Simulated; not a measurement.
**Gradients around a point defect in Li2S with an Li vacancy**

Defect: an Li vacancy, cell charge -1, 23 atoms; a supercell of Li2S (antifluorite type, Fm-3m) built from a structure deposited in the COD, with the ions relaxed around the defect (PBE).

Space group F-43m (No. 216); a = 11.3780 Å.

| site | Wyckoff | site symmetry | x | y | z |
| --- | --- | --- | --- | --- | --- |
| Li1 | 24g | 2.mm | 0.7500 | 0.0036 | 0.7500 |
| Li7 | 4b | -43m | 0.0000 | 0.5000 | 0.0000 |
| Li8 | 4d | -43m | 0.7500 | 0.7500 | 0.7500 |
| Li9 | 24f | 2.mm | 0.0000 | 0.7638 | 0.0000 |
| Li15 | 4c | -43m | 0.2500 | 0.2500 | 0.2500 |
| S16 | 16e | .3m | 0.3715 | 0.1285 | 0.3715 |
| S19 | 16e | .3m | 0.8748 | 0.8748 | 0.6252 |

One atom of each set is listed; the run and its k-mesh use a cell of 23 atoms with edges of 8.05, 8.05, 8.05 Å.

The vacancy sits at fractional position (0.5000, 0.0000, 0.5000).

Level of theory: DFT, PBE, plane waves and PAW, scalar-relativistic, 420 eV cutoff, Γ-centred 3×3×3 k-points, Fermi–Dirac smearing 0.01 eV, cell charge -1.

C_Q = eQV_zz/h, which is 24.18 MHz for Q = 1 b and V_zz = 10²¹ V/m²; η = (V_xx − V_yy)/V_zz.

Moments used: Q(33S) = -69.40 mb; Q(7Li) = -40.10 mb.

Q: List the sites by distance from the defect with their parameters.

A: The run is not spin-polarised.

```json
{"site": "S16", "atoms alike": "4", "distance (Å)": "2.53", "to the next image (Å)": "6.15", "V_zz (10²¹ V/m²)": "-2.20", "η": "0.00", "C_Q (MHz)": "3.70"}
{"site": "Li9", "atoms alike": "6", "distance (Å)": "2.69", "to the next image (Å)": "6.43", "V_zz (10²¹ V/m²)": "0.079", "η": "0.78", "C_Q (MHz)": "-0.076"}
{"site": "Li1", "atoms alike": "6", "distance (Å)": "4.02", "to the next image (Å)": "4.02", "V_zz (10²¹ V/m²)": "0.033", "η": "0.20", "C_Q (MHz)": "-0.032"}
{"site": "S19", "atoms alike": "4", "distance (Å)": "4.72", "to the next image (Å)": "4.72", "V_zz (10²¹ V/m²)": "-0.43", "η": "0.00", "C_Q (MHz)": "0.722"}
{"site": "Li8", "atoms alike": "1", "distance (Å)": "4.93", "to the next image (Å)": "4.93", "V_zz (10²¹ V/m²)": "0.00", "η": "–", "C_Q (MHz)": "0"}
{"site": "Li15", "atoms alike": "1", "distance (Å)": "4.93", "to the next image (Å)": "4.93", "V_zz (10²¹ V/m²)": "0.00", "η": "–", "C_Q (MHz)": "0"}
{"site": "Li7", "atoms alike": "1", "distance (Å)": "5.69", "to the next image (Å)": "5.69", "V_zz (10²¹ V/m²)": "0.00", "η": "–", "C_Q (MHz)": "0"}
```

In the pure host every site is cubic and has no gradient, so all of these come from the defect and its images; values under about 0.05 can also be noise of the relaxation.

The defect repeats with the cell of 23 atoms, so it feels its images. Li1, S19, Li8, Li15 and Li7 lie about as near to a second image as to the first, so V_zz and η there (zeros too) aren't those beside a lone defect. A uniform background compensates the cell's charge. With these PAW files V_zz is typically within 2 to 3 % of all-electron values, but misses above 10 % occur on Li.

The run behind this (23 atoms in its input) needed 30 s on one thread of Arm Neoverse V2. Command: `dft run input.yaml --threads 1 --pin off --max-ram 2560MiB --backend cpu --events-out ev --progress --plain --runs-dir out`. The machine was shared with other jobs. The program was a development build.
